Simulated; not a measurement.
## Trial inputs on ScCu

All trials start from this input:

```yaml
crystal:
  lattice:
    - [3.256, 0.0, 0.0]
    - [0.0, 3.256, 0.0]
    - [0.0, 0.0, 3.256]
  atoms:
    - { symbol: Sc, position: [0.5, 0.5, 0.5] }
    - { symbol: Cu, position: [0.0, 0.0, 0.0] }
basis:
  ecutwfc: 420
kpoints:
  mp_grid: { grid: [8, 8, 8] }
hamiltonian:
  xc: pbe
scf:
  occupations: { method: gaussian, width: 0.1 }
output:
  forces: true
  stress: true
  eigenvalues: true
```

Command:

```bash
dft run input.yaml --threads 1 --pin off --max-ram 1331MiB --backend cpu --events-out ev --progress --plain --runs-dir out
```

The run converges in 6 SCF iterations on 35 irreducible k-points: pressure 0.16 GPa, no gap.

These settings were drawn at random to show what each does; none of the numbers is a converged property of the crystal. Each trial's input is given as a difference from the reference's; energies are extrapolated to zero smearing where there is one, and pressure is positive in compression.

Problem. Trial 1:

```diff
 crystal:
+  symmetry: { time_reversal: false }
 kpoints:
-  mp_grid: { grid: [8, 8, 8] }
+  mp_grid: { kspacing: 0.84 }
 hamiltonian:
+  hubbard: { sites: [{ species: Cu, l: d }] }
 scf:
+  max_iter: 87
```

What does the program give?

Solution. The program refuses the input:

```text
Error: inconsistent input (crystal.symmetry.time_reversal, crystal.symmetry.detect): time_reversal: false is refused where crystal.symmetry.detect is not typed false — with detection left on, false cannot take time reversal from the run: detection, or the section that takes its place, decides whether it is kept …
```

Next try, with these keys changed back:

```diff
 crystal:
-  symmetry: { time_reversal: false }
```

The program refuses the input:

```text
Error: inconsistent input (hamiltonian.hubbard.sites[].u_eff, hamiltonian.hubbard.sites[].u, hamiltonian.hubbard.sites[].exx): hamiltonian.hubbard: each entry needs `u_eff:` (Dudarev), `u:` and optionally `j:` (Liechtenstein), or `exx:` (on-site exact exchange)
```

Next try, with these keys changed back:

```diff
 hamiltonian:
-  hubbard: { sites: [{ species: Cu, l: d }] }
```

The run converges in 6 SCF iterations on 4 irreducible k-points: energy 198 meV per atom above the reference, pressure 0.33 GPa, no gap.

Problem. Trial 2:

```diff
 kpoints:
-  mp_grid: { grid: [8, 8, 8] }
+  mp_grid: { grid: [8, 6, 7] }
+magnetization:
+  spin_polarized: true
+  initial_magnetization: 0.0
```

What happens?

Solution. The run converges in 13 SCF iterations on 80 irreducible k-points: energy 3.80 meV per atom above the reference, pressure 0.23 GPa, no gap, cell moment 0.00 μB. It warns that no starting moments were given; that the mesh lowers the symmetry.

Problem. Trial 3:

```diff
 crystal:
   atoms:
-    - { symbol: Sc, position: [0.5, 0.5, 0.5] }
-    - { symbol: Cu, position: [0.0, 0.0, 0.0] }
+    - { symbol: Sc, position: [0.5, 0.5, 0.5], spin: 0.1 }
+    - { symbol: Cu, position: [0.0, 0.0, 0.0], spin: -0.1 }
 hamiltonian:
-  xc: pbe
+  xc: pw92
 scf:
+  lower_state_search: "off"
 output:
+  populations: true
+magnetization:
+  spin_polarized: true
```

What happens?

Solution. The run converges in 16 SCF iterations on 35 irreducible k-points: pressure -7.63 GPa, no gap, cell moment 0.00 μB. It warns that the starting moments were lost.

Problem. Trial 4:

```diff
 basis:
-  ecutwfc: 420
+  ecutwfc: -300
 hamiltonian:
+  dispersion: d3bj
 scf:
-  occupations: { method: gaussian, width: 0.1 }
+  occupations: { method: tetrahedron }
+  eigensolver: { mixed_precision: false }
+  max_iter: 59
```

How does this run end?

Solution. The program refuses the input:

```text
Error: invalid value for `basis.ecutwfc`: must be finite and > 0; got -300 eV
```

Next try, with these keys changed back:

```diff
 basis:
-  ecutwfc: -300
+  ecutwfc: 420
```

The run converges in 6 SCF iterations on 35 irreducible k-points: pressure -4.37 GPa, no gap. It warns that the printed bands weren't solved further after the SCF; that forces and stress under tetrahedra may miss the energy's slope.

Problem. Trial 5 (strained):

```diff
 crystal:
   lattice:
-    - [3.256, 0.0, 0.0]
-    - [0.0, 3.256, 0.0]
-    - [0.0, 0.0, 3.256]
+    - [3.4670778479, -0.1138463591, 0.0390294684]
+    - [-0.1138463591, 3.2649240575, -0.1439477126]
+    - [0.0390294684, -0.1439477126, 3.1456256041]
 scf:
+  lower_state_search: "off"
```

What does the program give?

Solution. The run converges in 6 SCF iterations on 260 irreducible k-points: energy 48.7 meV per atom above the reference, pressure -1.54 GPa, no gap.

Problem. Trial 6:

```diff
-basis:
-  ecutwfc: 420
+basis: {}
 scf:
-  occupations: { method: gaussian, width: 0.1 }
+  occupations: { method: gaussian, width: 0.26 }
+  lower_state_search: heavy
+  max_iter: 97
```

How does this run end?

Solution. The program refuses the input:

```text
Error: YAML parse error: error: line 16 column 3: unknown variant `heavy`, expected one of off, light, standard, full
```

Next try, with these keys changed back:

```diff
 scf:
-  lower_state_search: heavy
```

The run converges in 6 SCF iterations on 35 irreducible k-points: energy 2.36 meV per atom below the reference, pressure 0.19 GPa, no gap.